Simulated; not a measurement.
**Time and memory for RbAlH4**

```yaml
crystal:
  lattice:
    - [9.34242193, 0.0, 0.0]
    - [0.0, 5.81072084, 0.0]
    - [0.0, 0.0, 7.56194805]
  atoms:
    - { symbol: Rb, position: [0.18130178, 0.25, 0.65967659] }
    - { symbol: Rb, position: [0.81869822, 0.75, 0.34032341] }
    - { symbol: Rb, position: [0.31869822, 0.75, 0.15967659] }
    - { symbol: Rb, position: [0.68130178, 0.25, 0.84032341] }
    - { symbol: Al, position: [0.06181135, 0.25, 0.18635094] }
    - { symbol: Al, position: [0.93818865, 0.75, 0.81364906] }
    - { symbol: Al, position: [0.43818865, 0.75, 0.68635094] }
    - { symbol: Al, position: [0.56181135, 0.25, 0.31364906] }
    - { symbol: H, position: [0.08011611, 0.02396883, 0.31167597] }
    - { symbol: H, position: [0.91988389, 0.97603117, 0.68832403] }
    - { symbol: H, position: [0.41988389, 0.97603117, 0.81167597] }
    - { symbol: H, position: [0.91988389, 0.52396883, 0.68832403] }
    - { symbol: H, position: [0.58011611, 0.02396883, 0.18832403] }
    - { symbol: H, position: [0.08011611, 0.47603117, 0.31167597] }
    - { symbol: H, position: [0.58011611, 0.47603117, 0.18832403] }
    - { symbol: H, position: [0.41988389, 0.52396883, 0.81167597] }
    - { symbol: H, position: [0.18881832, 0.25, 0.0400079] }
    - { symbol: H, position: [0.81118168, 0.75, 0.9599921] }
    - { symbol: H, position: [0.31118168, 0.75, 0.5400079] }
    - { symbol: H, position: [0.68881832, 0.25, 0.4599921] }
    - { symbol: H, position: [0.40263153, 0.25, 0.39925627] }
    - { symbol: H, position: [0.59736847, 0.75, 0.60074373] }
    - { symbol: H, position: [0.09736847, 0.75, 0.89925627] }
    - { symbol: H, position: [0.90263153, 0.25, 0.10074373] }
kpoints:
  mp_grid: { grid: [3, 5, 4] }
scf:
  occupations: { method: fermi_dirac, width: 0.02 }
hamiltonian:
  xc: r2scan
  pseudopotentials: { kind: paw }
output:
  forces: true
  stress: true
  populations: true
  efg:
    quadrupole_moments_barn: { Rb: 0.1335, Al: 0.1466, H: 0.00285783 }
    contact_densities: true
```

```sh
dft run input.yaml --threads 1 --pin off --max-ram 2560MiB --backend cpu --events-out ev --progress --plain --runs-dir out
```

It runs on 1 thread of Arm Neoverse V1 (aarch64; 8 cores open to the job, memory cap 2.5 GiB, no GPU), a shared host with a load of 1.9 a core.

Q: How much time and memory should be set aside?

A: About 91 s of wall time (91 s of CPU time) and 1.5 GiB. The run holds 64 valence electrons in 56 bands, about 10445 plane waves a k-point and 18 irreducible k-points, and took 7 SCF iterations. Times on a shared host vary by tens of per cent.
